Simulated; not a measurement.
The system is BeSe.

```
Se Be
1.0
     0.00000    2.53500    2.53500
     2.53500    0.00000    2.53500
     2.53500    2.53500    0.00000
Se Be
1 1
Cartesian
  3.8025 3.8025 3.8025
  0.0000 0.0000 0.0000
```

Base run:

| Quantity | Value |
| --- | --- |
| Program | unnamed code |
| Functional | r2SCAN |
| Potentials or basis | built-in PAW |
| Cutoff | 500 eV (not typed: the program's choice for these potentials) |
| k mesh | 9 × 9 × 9 |
| Occupations | fermi-dirac, width 0.05 eV |
| Spin | no spin polarisation |

Its results: band gap on the k mesh 3.09 eV, indirect (least direct gap 5.47 eV); pressure 4.8 GPa.

Task: The run is repeated on the same cell with these changes: functional from r2SCAN to PBE; cutoff from 500 eV (not typed: the program's choice for these potentials) to 420 eV (not typed: the program's choice for these potentials). What comes out?

Result: Band gap on the k mesh 2.62 eV, indirect (least direct gap 4.69 eV); pressure 5.4 GPa.

r2SCAN gives the wider gap, since meta-GGAs in the generalised Kohn-Sham scheme recover part of the derivative discontinuity.

Caveats: the k mesh misses the band edges, so the gap on the mesh is wider than the one along the path; the PAW data sets come from PBE, with cores solved anew for the run's functional, which leaves a small shift of forces and pressure (some runs).

Wall times with 2 atoms in the input: PBE band structure, 3 s on one thread of Intel Xeon at 2.3 GHz; r2SCAN band structure, 4.9 s on 2 threads of Arm Neoverse V1. The times give a sense of scale, and aren't a controlled comparison. The hosts were shared, so the times are rough. The program was a development build.
